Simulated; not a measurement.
Crystal: SnTe.

```
Te Sn
1.0
     0.00000    3.15085    3.15085
     3.15085    0.00000    3.15085
     3.15085    3.15085    0.00000
Te Sn
1 1
Direct
  0.50000 0.50000 0.50000
  0.00000 0.00000 0.00000
```

| Quantity | Value |
| --- | --- |
| Program | unnamed code |
| Task | relaxation of cell and atoms |
| Functional | exchange-only PBE |
| Potentials or basis | built-in PAW |
| Cutoff | 420 eV (not typed: the program's choice for these potentials) |
| k mesh | 7 × 7 × 7 |
| Occupations | fermi-dirac, width 0.05 eV |
| Spin | no spin polarisation |

At the start: volume 31.28 Å³/atom.

Question: How do energy, volume and symmetry change on relaxing?

Answer: It ends after 6 steps and the volume is 40.80 Å³/atom (+30.4 %); space group Fm-3m (No. 225, to 0.05 Å).

Step by step:
```
step  energy change (eV)  largest force (eV/Å)  volume (Å³)
   1              0.0000                0.0000        62.56
   2             -0.4259                0.0000        72.17
   3             -0.5174                0.0000        78.44
   4             -0.5270                0.0000        81.10
   5             -0.5271                0.0000        81.60
   6             -0.5301                0.0000        81.60
```

Final structure:
```
Te Sn
1.0
     0.00000    3.44262    3.44262
     3.44262    0.00000    3.44262
     3.44262    3.44262    0.00000
Te Sn
1 1
Direct
  0.50000 0.50000 0.50000
  0.00000 0.00000 0.00000
```

Caveat: the volume moved by over 15 %; the plane-wave basis is chosen anew once the cell has moved, so the energies of steps on either side of that aren't comparable; the volume moved by +30 % from the deposited cell, more than functionals usually miss; the PAW data sets come from PBE, with cores solved anew for the run's functional, which leaves a small shift of forces and pressure.

The run behind this (2 atoms in its input) took 9.9 s of wall time on 2 threads of Arm Neoverse N1, with a peak memory of 0.35 GiB. Command: `dft run input.yaml --threads 2 --pin off --max-ram 5120MiB --backend cpu --events-out ev --progress --plain --runs-dir out`. The host was shared, so the time is rough. The program was a development build.
